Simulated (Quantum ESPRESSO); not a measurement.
A calculation with Quantum ESPRESSO 7.5 of TiRh (native input, structure typed inline):

Contents of pw.in:

```
&CONTROL
  calculation = 'scf'
  prefix = 'pwscf'
  outdir = './tmp'
  pseudo_dir = './pseudo'
  tprnfor = .true.
  tstress = .true.
  disk_io = 'low'
/
&SYSTEM
  ibrav = 0
  celldm(1) = 8
  nat = 2
  ntyp = 2
  ecutwfc = 45
  ecutrho = 360
  nbnd = 21
  occupations = 'smearing'
  smearing = 'fd'
  degauss = 0.00367493
/
&ELECTRONS
  conv_thr = 4d-10
  electron_maxstep = 120
  mixing_beta = 0.5
/
ATOMIC_SPECIES
Rh   102.9055 rh_pbesol_v1.4.uspp.F.UPF
Ti    47.8670 ti_pbesol_v1.4.uspp.F.UPF
CELL_PARAMETERS alat
  0.7058127075477   0.0000000000000   0.0000000000000
  0.0000000000000   0.7058127075477   0.0000000000000
  0.0000000000000   0.0000000000000   0.7913228146870
ATOMIC_POSITIONS crystal
Rh     0.0000000000    0.0000000000    0.0000000000
Ti     0.5000000000    0.5000000000    0.5000000000
K_POINTS automatic
9 9 8 0 0 0
```

Contents of pp_density.in:

```
&INPUTPP
  prefix = 'pwscf'
  outdir = './tmp'
  filplot = 'density.dat'
  plot_num = 0
/
&PLOT
  nfile = 1
  filepp(1) = 'density.dat'
  iflag = 3
  output_format = 6
  fileout = 'density.cube'
/
```

File pp_potential.in:

```
&INPUTPP
  prefix = 'pwscf'
  outdir = './tmp'
  filplot = 'potential.dat'
  plot_num = 11
/
&PLOT
  nfile = 1
  filepp(1) = 'potential.dat'
  iflag = 3
  output_format = 6
  fileout = 'potential.cube'
/
```

Potentials or basis: GBRV 1.5 PBEsol.

Run with:

```sh
$ OMP_NUM_THREADS=1 mpirun -n 2 pw.x -nk 2 -in pw.in > pw.out
$ OMP_NUM_THREADS=1 mpirun -n 1 pp.x -in pp_density.in > pp_density.out
$ OMP_NUM_THREADS=1 mpirun -n 1 pp.x -in pp_potential.in > pp_potential.out
```

Task: Write the same calculation in another form: ASE script, structure from a P1 CIF.

Result: As run:

File run.py:

```python
import numpy as np
from ase.calculators.espresso import Espresso, EspressoProfile
from ase.io import read

atoms = read('TiRh.cif')

input_data = {
    'control': {'calculation': 'scf', 'prefix': 'pwscf', 'outdir': './tmp', 'tprnfor': True, 'tstress': True, 'disk_io': 'nowf'},
    'system': {'ecutwfc': 45.0, 'ecutrho': 360.0, 'nbnd': 21, 'occupations': 'smearing', 'smearing': 'fd', 'degauss': 0.00367493},
    'electrons': {'conv_thr': 4e-10, 'electron_maxstep': 120, 'mixing_beta': 0.5},
}
pseudopotentials = {'Ti': 'ti_pbesol_v1.4.uspp.F.UPF', 'Rh': 'rh_pbesol_v1.4.uspp.F.UPF'}
profile = EspressoProfile(command='mpirun -n 2 pw.x -nk 2', pseudo_dir='pseudo')
dft = Espresso(profile=profile, input_data=input_data, pseudopotentials=pseudopotentials, kpts=(9, 9, 8), koffset=(0, 0, 0))
atoms.calc = dft

print(f'energy {atoms.get_potential_energy():.8f} eV')
print('forces (eV/A)')
print(np.round(atoms.get_forces(), 6))
print('stress (eV/A^3, Voigt)')
print(np.round(atoms.get_stress(), 8))
print(f'Fermi level {dft.get_fermi_level():.4f} eV')
```

TiRh.cif

```cif
data_TiRh
_cell_length_a 2.98800000
_cell_length_b 2.98800000
_cell_length_c 3.35000000
_cell_angle_alpha 90.00000000
_cell_angle_beta 90.00000000
_cell_angle_gamma 90.00000000
_space_group_name_H-M_alt 'P1'
_space_group_name_Hall 'P 1'
_space_group_IT_number 1
loop_
_space_group_symop_operation_xyz
'x,y,z'
loop_
_atom_site_label
_atom_site_type_symbol
_atom_site_symmetry_multiplicity
_atom_site_Wyckoff_symbol
_atom_site_fract_x
_atom_site_fract_y
_atom_site_fract_z
_atom_site_occupancy
Rh1 Rh 1 a 0.0000000000 0.0000000000 0.0000000000 1
Ti1 Ti 1 a 0.5000000000 0.5000000000 0.5000000000 1
```

Potentials or basis: GBRV 1.5 PBEsol.

The run is started by

```console
$ OMP_NUM_THREADS=1 python run.py
```

Both were run:

|  | native input, structure typed inline | ASE script, structure from a P1 CIF |
| --- | --- | --- |
| Pressure | -6.7 GPa | -6.7 GPa |
| Band gap on the k mesh | none (metal or under the smearing width) | none (metal or under the smearing width) |

Keys that steer only the numerical path or the files written may differ.

Of two timed runs behind this (PBEsol single point; inputs of 2 atoms), the shorter needed 17 s of wall time and the longer 19 s, on 2 MPI ranks of Arm Neoverse V2. The hosts were shared with other jobs, which can slow a run.
